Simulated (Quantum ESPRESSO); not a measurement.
## TlBiTe2 under changes of volume

One of the cells (34.186 Å³/atom); the others are scaled copies at fixed shape and fractional positions:

```
CELL_PARAMETERS angstrom
2.26333 1.30673 7.70588
-2.26333 1.30673 7.70588
0.00000 -2.61347 7.70588
ATOMIC_POSITIONS crystal
Bi 0.50000 0.50000 0.50000
Tl 0.00000 0.00000 0.00000
Te 0.25000 0.25000 0.25000
Te 0.75000 0.75000 0.75000
```

| Property | Result |
| --- | --- |
| Program | Quantum ESPRESSO 7.5 |
| Functional | LDA |
| Potentials or basis | PseudoDojo 0.4.1 SR LDA standard |
| Cutoff | 1088 eV |
| Density cutoff | 4354 eV |
| k mesh | 5 × 5 × 5 |
| Occupations | fermi-dirac, width 0.05 eV |
| Spin | no spin polarisation |

```tsv
volume (Å³/atom)	energy over the lowest point (meV/atom)	pressure (GPa)	gap on the mesh (eV)
32.135	0.00	-0.4	0.13
32.819	3.87	-1.4	0.18
33.502	11.56	-2.2	0.23
34.186	22.64	-3.0	0.27
34.870	?	?	?
35.553	53.43	-4.2	0.36
36.237	72.48	-4.7	0.40
```

Task: What does the run at 34.870 Å³/atom give?

Result: Energy over the lowest point 36.71 meV/atom; pressure -3.6 GPa; gap on the mesh 0.32 eV.

Worked out: A Birch-Murnaghan fit of order 3 (a polynomial in V^(-2/3)) to the other rows has its minimum at 31.86 Å³/atom, just outside them, with B0 = V·E''(V) = 50 GPa and B' = 4.8 at fixed shape and positions, which overstates the stiffness. It gives 36.73 meV/atom at 34.870 Å³/atom, against the run's 36.71, and -dE/dV = -3.6 GPa, against -3.6. A straight line through the other rows of the gap, of slope 2.24 eV per unit of ln V (its deformation potential), gives 0.32 eV, against the run's 0.32.

Energies are extrapolated to zero smearing.

Caveats: spin-orbit coupling is left out, which as a rule narrows the gap of such compounds by several tenths of an eV; an odd mesh through Γ misses points on the zone boundary, where band edges often lie.

Timing: 7 timed runs behind this (LDA single point; inputs of 4 atoms) needed 3.5 to 3.7 min of wall time each (median 3.6 min), on 2 MPI ranks of Arm Neoverse V1. Launch command: `OMP_NUM_THREADS=1 mpirun -n 2 pw.x -nk 2 -in pw.in > pw.out`. The hosts were shared with other jobs, which can slow a run.
